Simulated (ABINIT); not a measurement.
# TiPd (P4/mmm) in ABINIT: band structure with PBEsol

Aim: the band structure of TiPd with PBEsol.

All numbers are computed with ABINIT 10.8.3 (patched build); they aren't measurements. Logs are shortened: lines on timing, memory, paths and dates and some standing lists are left out, and cuts for length are marked. The log counts tension as positive stress, the text compression.

## Step 1: The structure

It takes space group P4/mmm (No. 123, tetragonal). Conventional cell: a = 2.815 Å, b = 2.815 Å, c = 3.866 Å, α = 90.00°, β = 90.00°, γ = 90.00°. Pd (site symmetry 4/mmm) is surrounded by 8 Ti at 2.77 Å and 4 Pd at 2.81 Å. Ti (site symmetry 4/mmm) has 8 Pd at 2.77 Å and 4 Ti at 2.81 Å as nearest neighbours.

The cell comes from a database or a generator and needn't be the stable form of this composition.

## Step 2: Band structure, PBEsol

run.abi reads:

```
# Datasets: ground state, then fixed potential
ndtset 2

# Pseudopotentials
pp_dirpath "./"
pseudos "Pd.upf, Ti.upf"

# Structure
acell 3*1.0
rprim
     5.3190292061     0.0000000000     0.0000000000
     0.0000000000     5.3190292061     0.0000000000
     0.0000000000     0.0000000000     7.3052356760
ntypat 2
znucl 46 22
natom 2
typat 1 2
xred
     0.5000000000     0.5000000000     0.5000000000
     0.0000000000     0.0000000000     0.0000000000

# Plane-wave basis
ecut 42.0

# Exchange and correlation
ixc -116133

# Bands and occupations
occopt 3
tsmear 0.05 eV

# SCF cycle
nstep 100

# Output
iomode 3
prtwf 0
prteig 0
prtebands 0
enunit 1
prtden1 1

# Dataset 1
kptopt1 1
ngkpt1 9 9 7
nshiftk1 1
shiftk1 0.0 0.0 0.0
nband1 19
tolvrs1 1.0e-10

# Dataset 2: bands along G-X-M-G-Z-R-A-Z
iscf2 -2
getden2 1
nband2 25
nbdbuf2 4
tolwfr2 1.0e-11
kptopt2 -7
ndivsm2 6
prteig2 1
prtvol2 -3
kptbounds2
     0.0000000000     0.0000000000     0.0000000000
     0.0000000000     0.5000000000     0.0000000000
     0.5000000000     0.5000000000     0.0000000000
     0.0000000000     0.0000000000     0.0000000000
     0.0000000000     0.0000000000     0.5000000000
     0.0000000000     0.5000000000     0.5000000000
     0.5000000000     0.5000000000     0.5000000000
     0.0000000000     0.0000000000     0.5000000000
```

Potentials or basis: PseudoDojo NC SR PBEsol v0.4.1 standard.

Run with:

```
abinit run.abi > log 2>&1
```

run.abo:

```text
.Version 10.8.3 of ABINIT
 DATASET    1 : space group P4/m m m (#123); Bravais tP (primitive tetrag.)
================================================================================
 Values of the parameters that define the memory need for DATASET  1.
     intxc =       0    ionmov =       0      iscf =       7    lmnmax =       6
     lnmax =       6     mgfft =      45  mpssoang =       3    mqgrid =    3001
     natom =       2  nloc_mem =       1    nspden =       1   nspinor =       1
    nsppol =       1      nsym =      16    n1xccc =    2501    ntypat =       2
    occopt =       3   xclevel =       2
       mpw =        2701          nfft =       46080          nkpt =          60
================================================================================
================================================================================

 DATASET    2 : space group P4/m m m (#123); Bravais tP (primitive tetrag.)
================================================================================
 Values of the parameters that define the memory need for DATASET  2.
     intxc =       0    ionmov =       0      iscf =      -2    lmnmax =       6
     lnmax =       6     mgfft =      45  mpssoang =       3    mqgrid =    3001
     natom =       2  nloc_mem =       1    nspden =       1   nspinor =       1
    nsppol =       1      nsym =      16    n1xccc =    2501    ntypat =       2
    occopt =       3   xclevel =       2
       mpw =        2704          nfft =       46080          nkpt =          63
================================================================================
================================================================================

--------------------------------------------------------------------------------
------------- Echo of variables that govern the present computation ------------
--------------------------------------------------------------------------------
 -outvars: echo values of preprocessed input variables --------
            acell      1.0000000000E+00  1.0000000000E+00  1.0000000000E+00 Bohr
              amu      1.06420000E+02  4.78800000E+01
             ecut      4.20000000E+01 Hartree
           enunit           1
           getden1          0
           getden2          1
             iscf1          7
             iscf2         -2
              ixc     -116133
           jdtset        1    2
           kptopt1          1
           kptopt2         -7
         kptrlatt        9    0    0      0    9    0      0    0    7
          kptrlen1     4.78712629E+01
          kptrlen2     3.00000000E+01
            natom           2
            nband1         19
            nband2         25
           nbdbuf1          0
           nbdbuf2          4
           ndtset           2
           ndivsm1          0
           ndivsm2          6
            ngfft          32      32      45
             nkpt1         60
             nkpt2         63
            nstep         100
             nsym          16
           ntypat           2
           occopt           3
        prtebands           0
           prteig1          0
           prteig2          1
           prtvol1          0
           prtvol2         -3
            prtwf           0
            rprim      5.3190292061E+00  0.0000000000E+00  0.0000000000E+00
                       0.0000000000E+00  5.3190292061E+00  0.0000000000E+00
                       0.0000000000E+00  0.0000000000E+00  7.3052356760E+00
           shiftk1     0.00000000E+00  0.00000000E+00  0.00000000E+00
           shiftk2     5.00000000E-01  5.00000000E-01  5.00000000E-01
          spgroup         123
           tolvrs1     1.00000000E-10
           tolvrs2     0.00000000E+00
           tolwfr1     0.00000000E+00
           tolwfr2     1.00000000E-11
           tsmear      1.83746611E-03 Hartree
            typat      1  2
[... 196 lines left out ...]

 getcut: wavevector=  0.0000  0.0000  0.0000  ngfft=  32  32  45
         ecut(hartree)=     42.000   => boxcut(ratio)=   2.06219
--------------------------------------------------------------------------------

================================================================================
 Non-SCF case, kpt    1 (  0.00000  0.00000  0.00000), residuals and eigenvalues=
  8.31E-12  2.98E-12  1.60E-12  7.16E-12  3.31E-12  4.86E-12  5.24E-12  1.94E-12
  2.05E-12  8.25E-12  2.08E-12  6.21E-12  5.73E-12  2.31E-12  4.93E-12  1.78E-12
  2.73E-12  7.36E-12  5.36E-12  2.26E-12  6.17E-12  8.32E-12  1.09E-12  1.52E-12
  2.11E-03
 -2.6769E+00 -1.6397E+00 -1.4200E+00 -1.4138E+00 -1.4138E+00 -7.7300E-01
 -7.6027E-01 -7.6027E-01  1.7855E-01  2.5147E-01  2.5789E-01  3.4145E-01
  3.4145E-01  3.8080E-01  4.3077E-01  4.7148E-01  5.4870E-01  5.4870E-01
  5.5893E-01  5.6149E-01  8.5592E-01  8.8776E-01  8.8776E-01  1.0398E+00
  1.1553E+00
 Non-SCF case, kpt    2 (  0.00000  0.06250  0.00000), residuals and eigenvalues=
  6.85E-12  1.79E-12  1.85E-12  3.38E-12  3.98E-12  3.21E-12  2.25E-12  2.21E-12
  1.43E-12  7.16E-12  1.79E-12  7.92E-12  6.89E-12  4.71E-12  4.09E-12  5.78E-12
  1.77E-12  9.43E-12  9.87E-12  3.69E-12  3.80E-12  2.42E-12  2.06E-12  6.72E-12
[... 602 lines left out ...]
 -7.6063E-01 -7.6061E-01  2.4286E-01  2.7033E-01  2.9255E-01  3.4912E-01
  3.5078E-01  3.5260E-01  3.8091E-01  4.1190E-01  4.8879E-01  5.1004E-01
  5.1391E-01  5.5313E-01  1.0204E+00  1.0326E+00  1.0419E+00  1.0605E+00
  1.0950E+00
 Non-SCF case, kpt   63 (  0.00000  0.00000  0.50000), residuals and eigenvalues=
  9.84E-12  8.46E-12  9.52E-12  2.62E-12  3.09E-12  5.68E-12  6.79E-12  1.97E-12
  4.85E-12  8.48E-12  8.10E-12  9.52E-12  3.99E-12  9.15E-12  4.45E-12  3.77E-12
  3.79E-12  3.80E-12  6.83E-12  1.38E-12  6.13E-12  5.53E-10  9.28E-06  1.22E-08
  1.84E-07
 -2.6769E+00 -1.6398E+00 -1.4198E+00 -1.4138E+00 -1.4138E+00 -7.7428E-01
 -7.6034E-01 -7.6034E-01  2.4037E-01  2.6905E-01  2.9229E-01  3.5154E-01
  3.5158E-01  3.5158E-01  3.8322E-01  4.0828E-01  4.8660E-01  5.1089E-01
  5.1089E-01  5.5416E-01  1.0480E+00  1.0480E+00  1.0661E+00  1.0727E+00
  1.0842E+00

--- !ResultsGS
iteration_state: {dtset: 2, }
comment   : Summary of ground state results
lattice_vectors:
- [  5.3190292,   0.0000000,   0.0000000, ]
- [  0.0000000,   5.3190292,   0.0000000, ]
- [  0.0000000,   0.0000000,   7.3052357, ]
lattice_lengths: [   5.31903,    5.31903,    7.30524, ]
lattice_angles: [ 90.000,  90.000,  90.000, ] # degrees, (23, 13, 12)
lattice_volume:   2.0668025E+02
convergence: {deltae:  0.000E+00, res2:  0.000E+00, residm:  9.986E-12, diffor:  0.000E+00, }
etotal    :  -1.94204549E+02
entropy   :   0.00000000E+00
fermie    :   4.48120186E-01
cartesian_stress_tensor: null
pressure_GPa: null
xred      :
- [  5.0000E-01,   5.0000E-01,   5.0000E-01, Pd]
- [  0.0000E+00,   0.0000E+00,   0.0000E+00, Ti]
cartesian_forces: null
force_length_stats: {min: null, max: null, mean: null, }
...

 Integrated electronic density in atomic spheres:
 ------------------------------------------------
 Atom  Sphere_radius  Integrated_density
    1        2.00000         15.23114223
    2        2.00000          9.47791237
================================================================================

 ----iterations are completed or convergence reached----

 Mean square residual over all n,k,spin=   48.658E-13; max=  99.863E-13
 reduced coordinates (array xred) for    2 atoms
       0.500000000000      0.500000000000      0.500000000000
       0.000000000000      0.000000000000      0.000000000000

 cartesian coordinates (angstrom) at end:
    1      1.40735451904303     1.40735451904303     1.93288211869610
    2      0.00000000000000     0.00000000000000     0.00000000000000
 length scales=  1.000000000000  1.000000000000  1.000000000000 bohr
              =  0.529177210544  0.529177210544  0.529177210544 angstroms
 Eigenvalues (   eV  ) for nkpt=  63  k points:
 kpt#   1, nband= 25, wtk=  1.00000, kpt=  0.0000  0.0000  0.0000 (reduced coord)
 -72.84123  -44.61882  -38.63956  -38.47066  -38.47066  -21.03452  -20.68794  -20.68794
   4.85860    6.84296    7.01753    9.29125    9.29125   10.36199   11.72190   12.82969
  14.93089   14.93089   15.20935   15.27880   23.29088   24.15721   24.15721   28.29508
  31.43616
 kpt#   2, nband= 25, wtk=  1.00000, kpt=  0.0000  0.0625  0.0000 (reduced coord)
 -72.84072  -44.61659  -38.63887  -38.47717  -38.47011  -21.03286  -20.70731  -20.68637
   4.95083    6.89285    7.06853    9.23290    9.30899   10.31807   11.76117   12.83683
  14.24904   14.91216   15.12941   16.05812   23.26800   23.67764   24.34408   28.38762
  31.43237
 kpt#   3, nband= 25, wtk=  1.00000, kpt=  0.0000  0.1250  0.0000 (reduced coord)
 -72.83925  -44.61022  -38.63689  -38.49567  -38.46855  -21.02812  -20.76222  -20.68189
   5.21998    7.01531    7.24026    9.07115    9.36027   10.19525   11.85574   12.87455
  13.51838   14.85797   14.91302   17.07797   22.49641   23.25725   24.87963   28.61955
  30.97685
 kpt#   4, nband= 25, wtk=  1.00000, kpt=  0.0000  0.1875  0.0000 (reduced coord)
 -72.83706  -44.60067  -38.63393  -38.52327  -38.46621  -21.02102  -20.84371  -20.67518
[... 284 lines left out ...]
 -72.83931  -44.61295  -38.63435  -38.48138  -38.48068  -21.05994  -20.72087  -20.71896
   6.80897    7.45950    7.96986    9.33581    9.48910    9.69658   10.19015   11.46640
  13.45273   13.81065   14.21294   14.98354   26.74778   27.29931   27.44805   28.01901
  30.38689
 kpt#  62, nband= 25, wtk=  1.00000, kpt=  0.0417  0.0417  0.5000 (reduced coord)
 -72.84065  -44.61930  -38.63537  -38.47310  -38.47291  -21.06691  -20.69787  -20.69735
   6.60865    7.35596    7.96079    9.49991    9.54510    9.59478   10.36516   11.20832
  13.30060   13.87887   13.98410   15.05144   27.76776   28.09790   28.35141   28.85673
  29.79576
 kpt#  63, nband= 25, wtk=  1.00000, kpt=  0.0000  0.0000  0.5000 (reduced coord)
 -72.84111  -44.62148  -38.63571  -38.47026  -38.47026  -21.06932  -20.68997  -20.68997
   6.54081    7.32131    7.95348    9.56585    9.56695    9.56695   10.42793   11.10995
  13.24110   13.90190   13.90190   15.07950   28.51681   28.51681   29.01068   29.18900
  29.50393

== END DATASET(S) ==============================================================
================================================================================

 -outvars: echo values of variables after computation  --------
            acell      1.0000000000E+00  1.0000000000E+00  1.0000000000E+00 Bohr
           etotal1    -1.9420454942E+02
            fcart1    -0.0000000000E+00 -0.0000000000E+00 -0.0000000000E+00
                      -0.0000000000E+00 -0.0000000000E+00 -0.0000000000E+00
            rprim      5.3190292061E+00  0.0000000000E+00  0.0000000000E+00
                       0.0000000000E+00  5.3190292061E+00  0.0000000000E+00
                       0.0000000000E+00  0.0000000000E+00  7.3052356760E+00
           strten1     1.2524373633E-04  1.2524373633E-04  1.5826737100E-04
                       0.0000000000E+00  0.0000000000E+00  0.0000000000E+00
           xangst      1.4073545190E+00  1.4073545190E+00  1.9328821187E+00
                       0.0000000000E+00  0.0000000000E+00  0.0000000000E+00
             xred      5.0000000000E-01  5.0000000000E-01  5.0000000000E-01
                       0.0000000000E+00  0.0000000000E+00  0.0000000000E+00
 Calculation completed.
```

It took 3.4 min on 1 thread of Arm Neoverse V1, shared host; peak memory 0.13 GiB.

What came out:

```yaml
Free_energy: -5284.5750 eV
Pressure: -4.0 GPa
Band_gap_on_the_k_mesh: none (metal or under the smearing width)
Valence_electrons_inside_the_program's_atomic_spheres: Pd 15.23; Ti 9.48
```

Levels at the corners of the path, in eV from the Fermi level:
| point | band 12 | band 13 | band 14 | band 15 | band 16 | band 17 | band 18 | band 19 |
| --- | --- | --- | --- | --- | --- | --- | --- | --- |
| Γ | -2.90 | -2.90 | -1.83 | -0.47 | 0.64 | 2.74 | 2.74 | 3.02 |
| X | -2.87 | -2.72 | -2.38 | -0.83 | -0.49 | 1.20 | 1.38 | 2.18 |
| M | -4.78 | -0.87 | 0.45 | 2.31 | 2.31 | 2.51 | 2.51 | 2.58 |
| Γ | -2.90 | -2.90 | -1.83 | -0.47 | 0.64 | 2.74 | 2.74 | 3.02 |
| Z | -2.63 | -2.63 | -2.63 | -1.77 | -1.08 | 1.05 | 1.71 | 1.71 |
| R | -3.16 | -2.85 | -0.04 | 0.08 | 0.23 | 0.48 | 2.20 | 2.73 |
| A | -2.40 | -2.21 | -1.07 | -1.07 | -0.87 | 2.04 | 3.86 | 8.49 |
| Z | -2.63 | -2.63 | -2.63 | -1.77 | -1.08 | 1.05 | 1.71 | 1.71 |
